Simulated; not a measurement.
Computed with an electronic-structure code, DFT PBE+D3(BJ), scalar-relativistic, plane waves, PAW. Settings: cutoff 420 eV, Γ-centred meshes spaced at most about 0.3 Å⁻¹ (2π included), Gaussian smearing. No spin polarisation.

Each guess is relaxed in cell and atoms at zero pressure, on a coarse mesh first where it starts far from rest and then on a converged one. The steps can't lower the symmetry of the start, but it can rise. Energies are static (0 K, no zero-point motion).

This guess for Al2O3 isn't its lowest structure:

```xyz
10
Lattice="2.9613 0.0000 0.0000 -1.4807 2.5646 0.0000 0.0000 0.0000 14.0911" Properties=species:S:1:pos:R:3 pbc="T T T"
Al    1.4807    0.8549    1.2296
Al    0.0000    1.7097   12.8615
Al    0.0000    1.7097    8.2751
Al    1.4807    0.8549    5.8160
O     0.0000    0.0000    0.0000
O     0.0000    1.7097    2.2178
O     1.4807    0.8549   11.8733
O     0.0000    0.0000    7.0456
O     1.4807    0.8549    9.2634
O     0.0000    1.7097    4.8278
```

Q: What does it relax into?

A: P6_3/mmc at 10.7 Å³/atom → P6_3/mmc at 10.3 Å³/atom. Conventional cell: a = 2.871 Å, c = 14.498 Å. Al is surrounded by 3 O at 1.79 Å and 3 O at 2.15 Å; O on a site of symmetry -3m has 6 Al at 2.15 Å; O on a site of symmetry 3m has 3 Al at 1.79 Å.

```cif
data_structure
_symmetry_space_group_name_H-M 'P6_3/mmc'
_symmetry_Int_Tables_number 194
_cell_length_a 2.8709
_cell_length_b 2.8709
_cell_length_c 14.4983
_cell_angle_alpha 90.000
_cell_angle_beta 90.000
_cell_angle_gamma 120.000
_cell_volume 103.49
loop_
_atom_site_label
_atom_site_type_symbol
_atom_site_symmetry_multiplicity
_atom_site_Wyckoff_symbol
_atom_site_fract_x
_atom_site_fract_y
_atom_site_fract_z
_atom_site_occupancy
Al1 Al 4 f 0.66667 0.33333 0.09437 1
O1 O 2 a 0.00000 0.00000 0.00000 1
O2 O 4 f 0.33333 0.66667 0.14158 1
```

Q: How far does this end lie above the lowest form of Al2O3 relaxed in the same way, and what is that form?

A: It lies 227 meV/atom above the lowest of the 4 forms computed, a structure that the Crystallography Open Database (COD) lists, of the corundum type. Space group R-3c (No. 167), trigonal, a = 4.780 Å, c = 13.038 Å. Around Al lie 3 O at 1.86 Å and 3 O at 1.98 Å; around O lie 2 Al at 1.86 Å and 2 Al at 1.98 Å. That form has 8.6 Å³/atom and a gap of 6.07 eV on its mesh; the guess's end has 4.77 eV. Counting O atoms around Al (those within 1.25 times the shortest such distance or 1.15 times the sum of covalent radii; a plus sign parts nearer from farther groups), the guess's end has Al 3+3 and the lowest form has Al 6.

Kohn–Sham gaps at this level usually fall short of measured ones. Some structure types and database cells were kept out of the candidates from the start, so a known form may be missing.
